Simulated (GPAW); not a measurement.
MnS:

```
CELL_PARAMETERS angstrom
0.00000 2.60450 2.60450
2.60450 0.00000 2.60450
2.60450 2.60450 0.00000
ATOMIC_POSITIONS crystal
Mn 0.00000 0.00000 0.00000
S 0.50000 0.50000 0.50000
```

- Program: GPAW 26.7.0
- Task: relaxation of cell and atoms
- Functional: PBEsol
- Dispersion: D4
- Potentials or basis: PAW data sets generated in the run's folder for this functional
- Cutoff: 600 eV
- Basis: pw
- k mesh: 9 × 9 × 9
- Occupations: fermi-dirac, width 0.05 eV
- Spin: collinear spin, ferromagnetic start
- Starting moments: [4.0, 0.0] μB

At the start: pressure -9.1 GPa; volume 17.67 Å³/atom.

How do energy, volume and symmetry change on relaxing?

Over 5 steps the energy falls by 108.4 meV/atom and the volume is 14.56 Å³/atom (-17.6 %); space group Fm-3m (No. 225, to 0.05 Å); moment 3.93 μB per cell.

Step by step:
| step | energy change (eV) | largest force (eV/Å) | pressure (GPa) | volume (Å³) |
| --- | --- | --- | --- | --- |
| 1 | 0.0000 | 0.0000 | -9.12 | 35.33 |
| 2 | -0.0401 | 0.0000 | -8.29 | 34.58 |
| 3 | -0.2167 | 0.0000 | 0.35 | 29.04 |
| 4 | -0.2169 | 0.0000 | -0.30 | 29.21 |
| 5 | -0.2169 | 0.0000 | 0.00 | 29.13 |

Final structure:
```yaml
crystal:
  lattice:
    - [0.00000, 2.44212, 2.44212]
    - [2.44212, 0.00000, 2.44212]
    - [2.44212, 2.44212, 0.00000]
  atoms:
    - { symbol: Mn, position: [0.00000, 0.00000, 0.00000] }
    - { symbol: S, position: [0.50000, 0.50000, 0.50000] }
```

Caveat: each step starts from the last one's moments, so a moment once lost doesn't come back; the real-space grid changes only in steps as the cell moves; the volume moved by over 15 % at a fixed basis, so the end points are rough; the volume moved by -18 % from the deposited cell, more than functionals usually miss; a cell with one magnetic atom can't hold antiferromagnetic order, which such compounds often take; pairwise dispersion overbinds metals, which lowers pressure and volume.

Run time: the PBEsol+D4 cell relaxation behind this (2 atoms in its input) took 5.2 min of wall time on one thread of Arm Neoverse V1. The host was shared with other jobs, which can slow a run.
